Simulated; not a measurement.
Write the native input for the program that does the following.

```
Task                                : band structure
Functional                          : PBEsol
Potentials or basis                 : built-in PAW
Cutoff                              : 420 eV (not typed: the program's choice for these potentials)
k mesh                              : 10 × 10 × 6
Occupations                         : fermi-dirac, width 0.05 eV
Spin                                : no spin polarisation
Path                                : [["G", "X", "S", "R", "A", "Z", "G", "Y", "X1", "A1", "T", "Y"], ["Z", "T"]]
Points for each segment of the path : 14
```

MoW:

```
W Mo
1.0
     1.57928   -2.23430    0.00000
     1.57928    2.23430    0.00000
     0.00000    0.00000    4.48659
W Mo
1 1
Cartesian
  1.5793 0.0000 2.2433
  0.0000 0.0000 0.0000
```

The cell comes from a database or a generator and needn't be the stable form of this composition.

One way to write it, as run:

input.yaml

```yaml
crystal:
  lattice:
    - [1.5792827, -2.23429939, 0.0]
    - [1.5792827, 2.23429939, 0.0]
    - [0.0, 0.0, 4.48659404]
  atoms:
    - { symbol: W, position: [0.5, 0.5, 0.5] }
    - { symbol: Mo, position: [0.0, 0.0, 0.0] }
hamiltonian:
  xc: pbesol
  pseudopotentials: { kind: paw }
kpoints:
  mp_grid: { grid: [10, 10, 6] }
  band_path:
    path:
      - [[0.0, 0.0, 0.0], [0.3749041967, 0.3749041967, 0.0], [0.0, 0.5, 0.0], [0.0, 0.5, 0.5], [0.3749041967, 0.3749041967, 0.5], [0.0, 0.0, 0.5], [0.0, 0.0, 0.0], [-0.5, 0.5, 0.0], [-0.3749041967, 0.6250958033, 0.0], [-0.3749041967, 0.6250958033, 0.5], [-0.5, 0.5, 0.5], [-0.5, 0.5, 0.0]]
      - [[0.0, 0.0, 0.5], [-0.5, 0.5, 0.5]]
    npoints: 14
scf:
  occupations: { method: fermi_dirac, width: 0.05 }
  n_extra_bands: 6
output:
  forces: true
  stress: true
  eigenvalues: true
  fatbands: true
```

Potentials or basis: built-in PAW.

The run is started by

```sh
$ dft run input.yaml --threads 2 --pin off --max-ram 5632MiB --backend cpu --events-out ev --progress --plain --runs-dir out
```

It gave:

| Quantity | Value |
| --- | --- |
| Pressure | -5.7 GPa |
| Band gap on the k mesh | none (metal or under the smearing width) |

Caveat: spin-orbit coupling is left out, which moves the levels of the heavy elements; the PAW data sets come from PBE, with cores solved anew for the run's functional, which leaves a small shift of forces and pressure.

It took 4.5 s on 2 threads of Arm Neoverse V1, with other jobs on the host, peak memory 0.35 GiB.
